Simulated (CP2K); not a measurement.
GeSe under changes of volume

One of the cells (22.151 Å³/atom); the others are scaled copies at fixed shape and fractional positions:

```
Se Ge
1.0
     3.97175    0.00000    0.00000
     1.98588    3.43964    0.00000
     1.98588    1.14655    3.24292
Se Ge
1 1
Cartesian
  3.9718 2.2931 1.6215
  0.0000 0.0000 0.0000
```

Measurements of this composition are mostly on another form, of space group No. 62.

| Quantity | Value |
| --- | --- |
| Program | CP2K 2026.2 |
| Functional | LDA |
| Potentials or basis | GTH_POTENTIALS Se GTH-PADE-q6, Ge GTH-PADE-q4; TZVP-MOLOPT-PBE-GTH basis |
| Density cutoff | 6123 eV |
| k mesh | 8 × 8 × 8 |
| Occupations | fermi-dirac, width 0.05 eV |
| Spin | no spin polarisation |

| volume (Å³/atom) | energy over the lowest point (meV/atom) | pressure (GPa) | gap on the mesh (eV) |
| --- | --- | --- | --- |
| 20.822 | 0.00 | 0.5 | 0.42 |
| 21.265 | ? | ? | ? |
| 21.708 | 5.05 | -2.2 | 0.28 |
| 22.151 | 12.97 | -3.4 | 0.21 |
| 22.594 | 23.99 | -4.5 | 0.14 |
| 23.037 | 37.76 | -5.4 | 0.08 |
| 23.481 | 53.96 | -6.3 | 0.03 |

Question: What does the run at 21.265 Å³/atom give?

Answer: Energy over the lowest point 0.59 meV/atom; pressure -0.9 GPa; gap on the mesh 0.35 eV.

Worked out: A Birch-Murnaghan fit of order 3 (a polynomial in V^(-2/3)) to the other rows has its minimum at 20.98 Å³/atom with B0 = V·E''(V) = 72 GPa and B' = 4.6. It gives 0.57 meV/atom at 21.265 Å³/atom, against the run's 0.59, and -dE/dV = -0.9 GPa, against -0.9.

Energies are extrapolated to zero smearing.

Caveats: the basis of atomic orbitals isn't converged, which shifts pressures, moduli and gaps.

A mesh can miss the band edges. Spin-orbit coupling on Ge, Se is left out.

Cost: 7 timed runs behind this (LDA single point; inputs of 2 atoms) took 7 to 9.2 s of wall time each (median 8.7 s), on one thread of AMD EPYC 9R45 (Zen 5). Launch command: `OMP_NUM_THREADS=1 cp2k.psmp -i gese_eos.inp -o gese_eos.out`. The hosts were shared, so the times are rough.
